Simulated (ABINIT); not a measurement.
Crystal: NbTe.

```
CELL_PARAMETERS angstrom
3.70297 0.00000 0.00000
-1.85149 3.20687 0.00000
0.00000 0.00000 3.69421
ATOMIC_POSITIONS crystal
Nb 0.06429 0.06835 0.51215
Te 0.60237 0.26498 0.98785
```

The cell comes from a database or a generator and needn't be the stable form of this composition.

* Program: ABINIT 10.8.3 (patched build)
* Task: relaxation of cell and atoms
* Functional: PBE
* Dispersion: D3(BJ)
* Potentials or basis: JTH PAW PBE v2.0
* Cutoff: 435 eV
* k mesh: 6 × 6 × 5
* Occupations: fermi-dirac, width 0.05 eV
* Spin: no spin polarisation

At the start: pressure 6.5 GPa; volume 21.93 Å³/atom.

Problem. Where does the relaxation end?

Solution. Over 22 steps the energy falls by 580.7 meV/atom and the volume is 21.09 Å³/atom (-3.8 %); space group P-6m2 (No. 187, to 0.05 Å).

The path:
```
step  energy change (eV)  largest force (eV/Å)  pressure (GPa)  volume (Å³)
   1              0.0000                4.4338            6.53        43.87
   2             -0.4664                2.8306           -1.39        44.73
   3             -0.8447                1.6227           -5.55        44.61
   4             -1.0046                0.7274           -3.96        43.52
   5             -1.0517                0.5190           -2.36        42.89
   6             -1.1130                0.2368            1.26        41.71
   7             -1.1279                0.1814            0.92        41.80
   8             -1.1413                0.3026            0.68        41.92
   9             -1.1528                0.2989            0.32        42.08
  10             -1.1598                0.1375           -0.01        42.21
  11             -1.1610                0.0564           -0.04        42.22
  12             -1.1612                0.0442           -0.02        42.21
  13             -1.1613                0.0328           -0.01        42.20
  14             -1.1614                0.0177            0.00        42.20
  15             -1.1614                0.0073           -0.01        42.20
  16             -1.1614                0.0065           -0.02        42.20
  17             -1.1615                0.0058           -0.02        42.19
  18             -1.1615                0.0036           -0.01        42.19
  19             -1.1615                0.0022            0.00        42.19
  20             -1.1615                0.0011            0.00        42.19
  21             -1.1615                0.0004            0.00        42.19
  22             -1.1615                0.0004            0.00        42.19
```

Final structure:
```yaml
crystal:
  lattice:
    - [3.63588, 0.00006, 0.00001]
    - [-1.81789, 3.14864, 0.00000]
    - [0.00001, 0.00000, 3.68503]
  atoms:
    - { symbol: Nb, position: [0.00001, 0.00000, 0.50000] }
    - { symbol: Te, position: [0.66666, 0.33333, 0.00000] }
```

Caveat: pairwise dispersion overbinds metals, which lowers pressure and volume.

Cost: the PBE+D3(BJ) cell relaxation behind this (2 atoms in its input) took 16 min (wall time) on one thread of AMD EPYC 7R43 (Zen 3). Launch command: `abinit run.abi > log 2>&1`. The host was shared, so the time is rough.
